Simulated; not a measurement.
Method: DFT PBE, scalar-relativistic, plane waves, PAW.

Levels along Γ–M–K–Γ–A–L–H–A | L–M | H–K, in eV from a zero inside the gap, sorted by energy at each point. Points in fractions of the primitive reciprocal vectors: Γ (0.000 0.000 0.000), M (0.500 0.000 0.000), K (0.333 0.333 0.000), A (0.000 0.000 0.500), L (0.500 0.000 0.500), H (0.333 0.333 0.500).
```
point  k (1/Å, with 2π)  band 10  band 11  band 12  band 13  band 14  band 15  band 16
    Γ             0.000    -2.42    -1.46    -1.34    -1.34     1.34     4.02     8.19
    -             0.163    -2.50    -1.79    -1.47    -1.39     1.73     4.31     8.00
    -             0.327    -2.70    -2.65    -1.58    -1.51     2.49     4.94     7.44
    -             0.490    -3.57    -2.98    -1.81    -1.69     3.25     5.31     6.84
    -             0.653    -4.43    -3.27    -2.15    -1.88     3.84     5.02     6.12
    -             0.817    -5.13    -3.51    -2.62    -2.04     4.08     4.64     5.55
    -             0.980    -5.31    -3.67    -3.11    -2.15     3.94     4.49     5.33
    M             1.144    -5.10    -3.73    -3.37    -2.19     3.85     4.43     5.28
    -             1.238    -5.08    -3.83    -3.37    -2.28     3.95     4.48     5.33
    -             1.332    -5.03    -4.10    -3.39    -2.52     4.14     4.68     5.49
    -             1.427    -4.96    -4.44    -3.44    -2.85     4.14     5.15     5.77
    -             1.521    -5.02    -4.61    -3.52    -3.22     4.00     5.74     6.13
    -             1.615    -5.23    -4.50    -3.65    -3.54     3.84     6.27     6.48
    -             1.710    -5.32    -4.30    -3.83    -3.76     3.72     6.57     6.77
    K             1.804    -5.34    -4.15    -3.93    -3.88     3.67     6.66     6.87
    -             1.992    -5.12    -4.65    -3.65    -3.46     3.88     6.40     6.64
    -             2.181    -5.27    -4.47    -3.15    -2.88     4.45     5.67     6.41
    -             2.370    -5.26    -3.73    -2.59    -2.33     4.64     5.41     6.32
    -             2.558    -4.32    -3.07    -2.08    -1.90     3.73     5.99     6.33
    -             2.747    -3.24    -2.56    -1.70    -1.59     2.76     5.21     7.21
    -             2.936    -2.54    -1.90    -1.49    -1.41     1.84     4.40     7.94
    Γ             3.124    -2.42    -1.46    -1.34    -1.34     1.34     4.02     8.19
    -             3.212    -2.41    -1.60    -1.35    -1.35     1.47     4.04     8.15
    -             3.299    -2.39    -1.97    -1.38    -1.38     1.78     4.07     8.05
    -             3.386    -2.35    -2.35    -1.41    -1.41     2.18     4.12     7.91
    -             3.473    -2.31    -2.31    -1.46    -1.46     2.59     4.16     7.75
    -             3.561    -2.27    -2.27    -1.50    -1.50     2.97     4.17     7.60
    -             3.648    -2.24    -2.24    -1.54    -1.54     3.27     4.15     7.50
    A             3.735    -2.23    -2.23    -1.55    -1.55     3.39     4.13     7.47
    -             3.898    -2.43    -2.28    -1.82    -1.63     3.62     4.32     7.40
    -             4.062    -2.87    -2.43    -2.41    -1.85     4.06     4.73     6.70
    -             4.225    -3.20    -2.94    -2.60    -2.15     4.24     4.77     6.39
    -             4.389    -3.35    -3.04    -2.79    -2.46     4.02     4.34     6.52
    -             4.552    -3.35    -2.96    -2.92    -2.72     3.57     3.99     6.48
    -             4.715    -3.28    -3.08    -2.88    -2.79     3.24     3.76     6.35
    L             4.879    -3.24    -3.13    -2.93    -2.74     3.12     3.67     6.28
    -             4.973    -3.38    -3.26    -2.90    -2.67     3.20     3.77     6.33
    -             5.067    -3.69    -3.60    -2.83    -2.59     3.44     4.02     6.45
    -             5.162    -4.07    -4.04    -2.77    -2.53     3.77     4.37     6.55
    -             5.256    -4.53    -4.45    -2.71    -2.48     4.13     4.77     6.46
    -             5.350    -4.95    -4.82    -2.66    -2.44     4.50     5.17     6.15
    -             5.445    -5.26    -5.09    -2.63    -2.42     4.85     5.54     5.79
    H             5.539    -5.39    -5.18    -2.62    -2.41     5.05     5.56     5.79
    -             5.728    -5.02    -4.88    -2.68    -2.46     4.67     5.27     6.13
    -             5.916    -4.32    -4.25    -2.83    -2.60     4.42     4.90     6.70
    -             6.105    -3.66    -3.49    -2.97    -2.78     4.42     4.81     6.90
    -             6.293    -3.27    -3.00    -2.83    -2.56     4.45     4.97     6.49
    -             6.482    -2.98    -2.58    -2.50    -2.01     4.21     4.88     6.56
    -             6.671    -2.49    -2.30    -1.90    -1.66     3.69     4.38     7.36
    A             6.859    -2.23    -2.23    -1.55    -1.55     3.39     4.13     7.47
    L             6.859    -3.24    -3.13    -2.93    -2.74     3.12     3.67     6.28
    -             6.947    -3.39    -3.22    -2.83    -2.68     3.04     3.81     6.25
    -             7.034    -3.72    -3.36    -2.67    -2.66     2.98     4.03     6.22
    -             7.121    -4.09    -3.48    -2.74    -2.52     3.05     4.17     6.21
    -             7.208    -4.46    -3.59    -2.91    -2.38     3.25     4.23     6.12
    -             7.296    -4.79    -3.66    -3.12    -2.28     3.53     4.25     5.84
    -             7.383    -5.02    -3.71    -3.30    -2.21     3.77     4.33     5.48
    M             7.470    -5.10    -3.73    -3.37    -2.19     3.85     4.43     5.28
    H             7.470    -5.39    -5.18    -2.62    -2.41     5.05     5.56     5.79
    -             7.558    -5.55    -5.00    -2.67    -2.49     5.14     5.38     5.86
    -             7.645    -5.76    -4.74    -2.83    -2.72     5.02     5.39     6.04
    -             7.732    -5.94    -4.48    -3.06    -3.04     4.62     5.73     6.32
    -             7.819    -5.79    -4.24    -3.42    -3.33     4.25     6.10     6.65
    -             7.907    -5.59    -4.05    -3.77    -3.61     3.94     6.40     6.83
    -             7.994    -5.42    -4.04    -3.92    -3.84     3.74     6.59     6.86
    K             8.081    -5.34    -4.15    -3.93    -3.88     3.67     6.66     6.87
```

The cell has space group P3m1, 4 atoms and 26 electrons in the valence of the PAW potentials, and holds 3 elements, among them Ga; it is relaxed at this level.

Cutoff 420 eV, k mesh 12×12×6. No spin polarisation.

Question: Which material gives these bands?

Answer: AlGaN$_{2}$, conventional cell a = 3.172 Å, b = 3.172 Å, c = 5.143 Å, α = 90.00°, β = 90.00°, γ = 120.00°. Other compounds weren't ruled out.

It was relaxed from a Materials Project cell.

Wall times with 4 atoms in the input, where recorded: PBE cell relaxation, 15 s; PBE single point, 46 s. They ran on one thread of Intel Xeon 6975P-C (Granite Rapids). Launch command: `dft run input.yaml --threads 1 --pin off --max-ram 2560MiB --backend cpu --events-out ev --progress --plain --runs-dir out`. This isn't a like-for-like benchmark. The hosts were shared with other jobs. The program was a development build.
